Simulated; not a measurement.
## CdO (Monteponite): the effect of strain

Crystal: CdO (Monteponite).

```
CELL_PARAMETERS angstrom
0.00000 2.34950 2.25552
2.34950 0.00000 2.25552
2.34950 2.34950 0.00000
ATOMIC_POSITIONS crystal
Cd 0.00000 0.00000 0.00000
O 0.50000 0.50000 0.50000
```

The cell isn't the ideal one: strained by -4 %.

Alike in all runs:

| Property | Result |
| --- | --- |
| Program | unnamed code |
| Task | single point |
| Functional | PBE |
| Potentials or basis | built-in PAW |
| Cutoff | 420 eV (not typed: the program's choice for these potentials) |
| k mesh | 10 × 10 × 10 |
| Occupations | fermi-dirac, width 0.05 eV |
| Spin | no spin polarisation |

| strain | pressure (GPa) |
| --- | --- |
| -0.04 | 13.5 |
| -0.02 | 9.5 |
| 0.04 | ? |

**Question.** What does the run with strain 0.04 give?

**Answer.** Pressure 0.9 GPa.

Cost: 3 timed runs behind this (PBE single point; inputs of 2 atoms) needed 1 to 2.2 s of wall time each, on 2 threads of AMD EPYC 7R32 (Zen 2). The hosts were shared with other jobs. The program was a development build.
